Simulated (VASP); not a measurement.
Input of a VASP 6.6.1 run:

INCAR

```
SYSTEM = La2Bi2S4OF
ALGO     = Normal         ! electronic algorithm
EDIFF    = 1E-6           ! SCF threshold, eV
EDIFFG   = -0.01          ! ionic threshold
ENCUT    = 600            ! plane-wave cutoff, eV
GGA      = PE             ! functional
IBRION   = 2              ! ionic algorithm
ISIF     = 3              ! what is computed and relaxed
ISMEAR   = 0              ! smearing method
IVDW     = 12             ! dispersion correction
KPAR     = 4            
LASPH    = .True.         ! aspherical terms in the spheres
LCHARG   = .False.        ! write CHGCAR
LREAL    = .False.        ! projectors in reciprocal space
LWAVE    = .False.        ! write WAVECAR
NELM     = 80             ! most SCF steps
NSW      = 90             ! ionic steps
PREC     = Accurate       ! precision mode
SIGMA    = 0.03           ! smearing width, eV
```

KPOINTS

```
k-points
0
Gamma
  8 8 2
  0 0 0
```

File POSCAR:

```
La2Bi2S4OF
1.0
    4.1095770000      0.0000000000      0.0000000000
    0.0000000000      4.1095770000      0.0000000000
    0.0000000000      0.0000000000     13.1501360000
La Bi S O F
2 2 4 1 1
Direct
    0.5000000000      0.0000000000      0.1060340000
    0.0000000000      0.5000000000      0.8939660000
    0.5000000000      0.0000000000      0.6164930000
    0.0000000000      0.5000000000      0.3835070000
    0.5000000000      0.0000000000      0.3781070000
    0.0000000000      0.5000000000      0.6218930000
    0.5000000000      0.0000000000      0.8166530000
    0.0000000000      0.5000000000      0.1833470000
    0.5000000000      0.5000000000      0.0000000000
    0.0000000000      0.0000000000      0.0000000000
```

Potentials or basis: VASP PAW PBE potentials, release 64 (La, Bi_d, S, O, F).

Command:

```bash
$ cat potpaw_PBE.64/La/POTCAR potpaw_PBE.64/Bi_d/POTCAR potpaw_PBE.64/S/POTCAR potpaw_PBE.64/O/POTCAR potpaw_PBE.64/F/POTCAR > POTCAR
$ mpirun -np 4 vasp_std > vasp.out
```

(1) Estimate the dispersion energy per atom.

(2) Predict the band gap on the k mesh.

Answers

(1) -0.345 eV.

(2) none (metal or under the smearing width).

Caveat: spin-orbit coupling is left out, which moves the levels of the heavy elements; an odd number of electrons without spin polarisation forces a metal; a magnetic or distorted state may lie lower.

Time and hardware: the PBE+D3(BJ) cell relaxation behind this (10 atoms in its input) took 25 min of wall time on 4 MPI ranks of Intel Xeon Platinum 8559C (Emerald Rapids). The host was shared with other jobs, which can slow a run.
